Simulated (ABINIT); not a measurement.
## NbRu in ABINIT: convergence with k mesh

NbRu:

```
Ru Nb
1.0
     3.18400    0.00000    0.00000
     0.00000    3.18400    0.00000
     0.00000    0.00000    3.18400
Ru Nb
1 1
Direct
  0.50000 0.50000 0.50000
  0.00000 0.00000 0.00000
```

| Quantity | Value |
| --- | --- |
| Program | ABINIT 10.8.3 (patched build) |
| Task | single point |
| Functional | PBE |
| Potentials or basis | JTH PAW PBE v2.0 |
| Cutoff | 435 eV |
| k mesh | 2 × 2 × 2 |
| Occupations | methfessel-paxton, width 0.1 eV |
| Spin | no spin polarisation |

These are the settings of the first run; the series varies k mesh, with any setting tied to it.

Hardware: 1 thread of Arm Neoverse V2 (shared host).

```csv
k mesh,energy less the tightest run (meV/atom),pressure (GPa),SCF cycles,CPU time (s),peak memory (GiB)
2 × 2 × 2,686.88,-3.14,18,5.3,0.09
4 × 4 × 4,41.29,-1.63,13,6.3,0.09
5 × 5 × 5,-21.50,-3.15,13,6.7,0.09
6 × 6 × 6,6.11,-2.09,13,9.6,0.09
7 × 7 × 7,-18.45,-3.14,13,10,0.09
8 × 8 × 8,7.27,-2.53,14,16,0.1
10 × 10 × 10,1.09,-2.56,14,23,0.11
12 × 12 × 12,0.00,-2.78,15,35,0.12
```

Not settled before the last step: the energy (to 1 meV/atom), the pressure (to 0.1 GPa). Meshes of other sizes hit other points, so gaps and Fermi surfaces needn't settle smoothly. The tightest run that finished is the yardstick and may itself not be fully converged.
